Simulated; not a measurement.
Crystal: HgSe.

```
Hg Se
1.0
     0.00000    2.90461    2.90461
     2.90461    0.00000    2.90461
     2.90461    2.90461    0.00000
Hg Se
1 1
Direct
  0.00000 0.00000 0.00000
  0.50000 0.50000 0.50000
```

Measurements of this composition are mostly on another form, of space group No. 216.

- Program: an electronic-structure code
- Task: relaxation of cell and atoms
- Functional: PBE0
- Potentials or basis: built-in PAW
- Cutoff: 420 eV (not typed: the program's choice for these potentials)
- k mesh: 4 × 4 × 4
- Occupations: fermi-dirac, width 0.05 eV
- Spin: no spin polarisation

At the start: volume 24.51 Å³/atom.

Problem. Where does the relaxation end?

Solution. It ends after 5 steps and the volume is 23.73 Å³/atom (-3.2 %); space group Fm-3m (No. 225, to 0.05 Å).

The path:
| step | energy change (eV) | largest force (eV/Å) | volume (Å³) |
| --- | --- | --- | --- |
| 1 | 0.0000 | 0.0000 | 49.01 |
| 2 | -0.0061 | 0.0000 | 46.41 |
| 3 | -0.0107 | 0.0000 | 47.53 |
| 4 | -0.0107 | 0.0000 | 47.46 |
| 5 | -0.0099 | 0.0000 | 47.46 |

Final structure:
```
Hg Se
1.0
     0.00000    2.87371    2.87371
     2.87371    0.00000    2.87371
     2.87371    2.87371    0.00000
Hg Se
1 1
Direct
  0.00000 0.00000 0.00000
  0.50000 0.50000 0.50000
```

Caveat: the k mesh is coarse (spacing up to 0.47 Å⁻¹), so the values aren't converged, least of all with exact exchange; the plane-wave basis is chosen anew once the cell has moved, so the energies of steps on either side of that aren't comparable; the PAW data sets come from PBE, with cores solved anew for the run's functional, which leaves a small shift of forces and pressure.

Cost: the PBE0 cell relaxation behind this (2 atoms in its input) took 63 s of wall time on one NVIDIA H100 GPU, with 2 threads of AMD EPYC 7R13 (Zen 3). The host was shared, and the program was a development build.
